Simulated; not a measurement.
## Mg2Ge: convergence with ecutfock ratio

Input of the first run (ecutfock ratio 1); the others differ in this setting and in those tied to it:

Contents of input.yaml:

```yaml
crystal:
  lattice:
    - [0.0, 3.189, 3.189]
    - [3.189, 0.0, 3.189]
    - [3.189, 3.189, 0.0]
  atoms:
    - { symbol: Ge, position: [0.0, 0.0, 0.0] }
    - { symbol: Mg, position: [0.75, 0.75, 0.75] }
    - { symbol: Mg, position: [0.25, 0.25, 0.25] }
hamiltonian:
  xc: pbe0
  pseudopotentials: { kind: paw }
kpoints:
  mp_grid: { grid: [4, 4, 4] }
scf:
  occupations: { method: fermi_dirac, width: 0.05 }
  exx: { ecutfock_ratio: 1 }
output:
  forces: true
  stress: true
  eigenvalues: true
```

Potentials or basis: built-in PAW.

Run with:

```console
$ dft run input.yaml --threads 2 --pin off --max-ram 5632MiB --backend cpu --events-out ev --progress --plain --runs-dir out
```

Hardware: 2 threads of Arm Neoverse V2, on a shared host.

Task: The values tried are 1, 2, 3, 4, loosest first. From which on does the energy stay within 1 meV/atom of the tightest run that finished?

Result: From 2 on.

```csv
ecutfock ratio,"energy less the tightest run, at zero smearing (meV/atom)",SCF cycles,CPU time (s),peak memory (GiB)
1,27.66,23,12,0.63
2,0.12,22,15,0.74
3,0.00,22,16,0.78
4,0.00,22,16,0.78
```

The tightest run that finished is the yardstick and may itself not be fully converged.

Caveat, for the tightest run too: the k mesh is coarse (spacing up to 0.43 Å⁻¹), so the values aren't converged, least of all with exact exchange.
